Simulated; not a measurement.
A plane-wave DFT run (scalar-relativistic PAW potentials unless the input names others): input and command.

```yaml
crystal:
  lattice:
    - [-6.32257788, 6.32257788, 3.64814079]
    - [6.32257788, -6.32257788, 3.64814079]
    - [6.32257788, 6.32257788, -3.64814079]
  atoms:
    - { symbol: Si, position: [0.2468284574, 0.2468284574, 0.3026860316] }
    - { symbol: Si, position: [0.8213901169, 0.8213901169, 0.6427802337] }
    - { symbol: Si, position: [0.1786098831, 0.8213901169, 0.0] }
    - { symbol: Si, position: [0.8213901169, 0.1786098831, 0.0] }
basis:
  ecutwfc: 420
kpoints:
  mp_grid: { grid: [10, 10, 10] }
hamiltonian:
  xc: pbe
scf:
  occupations: { method: gaussian, width: 0.05 }
  max_iter: 50
output:
  forces: true
  eigenvalues: true
  stress: true
```

```bash
dft run input.yaml --threads 1 --pin off --max-ram 2560MiB --backend cpu --events-out ev --progress --plain --runs-dir out
```

Abridged log:
```
Pseudopotentials: kind: paw
Pseudopotential: Si, paw, valence charge 4, recommended cutoff 420 eV (normal)
Functional definition: PBE
Crystal: 4 atoms, lattice volume = 583.338 Å³
Basis set: ecut = 420 eV, 11317 PW (Γ), exchange–correlation on 144×144×144 points (8 copies of the dense FFT grid, shifted against one another)
Bands: 12, of which v1, the nominal top of the filled ones, is band 8 counted from 1 (7 counted from 0)
Symmetry: 2 space group operations
Space group: Cm (ITA 8), of the structure as read, at distance tolerance 8.4e-5 Å
k-points: 282 of 1000 (time reversal used)
Initial density: superposition of atomic densities (neutral atoms: chi_scale 0, normalization atom), corrected by the library's trained network
Initial wavefunctions: pseudopotential atomic-orbital guess
Functional: x = pbe(κ = 0.804, μ = 0.21951497), c = pbe(β = 0.06672455)
SCF iter   1: F=—  HF=-2525.982687 eV  |F-HF|=—  |Δ(HF+E_count)|=         —  Δρ=3.30e-3  dr2=2.29e-1  ethr=1.77e-3  ⟨swp⟩=6.0  Hψ=16827  notcnv=0
SCF iter   2: F=—  HF=-2525.960355 eV  |F-HF|=—  |Δ(HF+E_count)|=   2.23e-2  Δρ=1.26e-3  dr2=2.34e-2  ethr=1.43e-3  ⟨swp⟩=1.0  Hψ=5640  notcnv=0
SCF iter   3: F=—  HF=-2525.962840 eV  |F-HF|=—  |Δ(HF+E_count)|=   2.49e-3  Δρ=7.51e-4  dr2=1.27e-2  ethr=1.46e-4  ⟨swp⟩=2.6  Hψ=5603  notcnv=0
SCF iter   4: F=—  HF=-2525.962619 eV  |F-HF|=—  |Δ(HF+E_count)|=   2.21e-4  Δρ=3.43e-4  dr2=3.43e-3  ethr=7.92e-5  ⟨swp⟩=1.1  Hψ=3556  notcnv=0
SCF iter   5: F=—  HF=-2525.962732 eV  |F-HF|=—  |Δ(HF+E_count)|=   1.14e-4  Δρ=1.35e-4  dr2=2.94e-4  ethr=2.14e-5  ⟨swp⟩=1.0  Hψ=3405  notcnv=0
SCF iter   6: F=—  HF=-2525.962736 eV  |F-HF|=—  |Δ(HF+E_count)|=   3.23e-6  Δρ=3.28e-5  dr2=2.74e-5  ethr=1.84e-6  ⟨swp⟩=2.5  Hψ=4819  notcnv=0
SCF iter   7: F=—  HF=-2525.962720 eV  |F-HF|=—  |Δ(HF+E_count)|=   1.60e-5  Δρ=1.44e-5  dr2=6.76e-6  ethr=1.72e-7  ⟨swp⟩=2.6  Hψ=5080  notcnv=0
SCF iter   8: F=—  HF=-2525.962720 eV  |F-HF|=—  |Δ(HF+E_count)|=   1.16e-7  Δρ=4.03e-6  dr2=3.03e-7  ethr=4.23e-8  ⟨swp⟩=1.1  Hψ=3424  notcnv=0
SCF iter   9: F=-2525.962720 eV  HF=-2525.962720 eV  |F-HF|=2.39e-8  |Δ(HF+E_count)|=   5.96e-8  Δρ=1.33e-6  dr2=4.56e-8  ethr=6.25e-10  ⟨swp⟩=4.8  Hψ=14182  notcnv=0
SCF 1 converged in 9 iterations: F = -2525.962720 eV  dr2 = 4.56e-8
SCF converged after 9 iterations
Free energy (F): -2525.962720 eV
Harris-Foulkes:  -2525.962720 eV  (|F-HF|=2.39e-8)
Internal energy: -2525.946921 eV  (E = F + TS)
E sigma→0 (E₀):  -2525.954820 eV
Entropy (-TS):   -0.015799 eV (-3.950 meV/atom)
Fermi energy:    -2.907734 eV
--- Forces (eV/Å), atoms counted from 1 ---
  atom   1  Si    -0.21907546    -0.21907546     0.16923604
  atom   2  Si     0.09026606     0.09026606    -0.38791875
  atom   3  Si     0.26990905    -0.14109449     0.10933919
  atom   4  Si    -0.14109449     0.26990905     0.10933919
--- Stress (GPa, compression-positive) ---
       -1.815068       0.068231      -0.372151
        0.068231      -1.815068      -0.372151
       -0.372151      -0.372151      -1.353574
  P = ⅓ Tr σ = -1.6612 GPa (-16.612 kbar)
```

Q: The run was meant for a cell not far from equilibrium. What should be changed?

A: The fault is a lattice typed in bohr (lattice vectors times 1.890). Setting it back cures it. The run converged all the same, with an energy at zero smearing 4.0 eV/atom above the reference's, pressure -1.66 GPa, largest force 0.408 eV/Å, no gap on the mesh, so convergence alone doesn't show that an input is right. A reference run of the cell with lattice vectors -3.3458 3.3458 1.9305; 3.3458 -3.3458 1.9305; 3.3458 3.3458 -1.9305 Å and the atoms in their places converged with pressure 2.71 GPa, largest force 2.762 eV/Å, no gap on the mesh.

The run took 2.2 min on 1 thread of Intel(R) Xeon(R) Platinum 8375C CPU @ 2.90GHz (Ice Lake) (shared host), peak memory 2.3 GiB.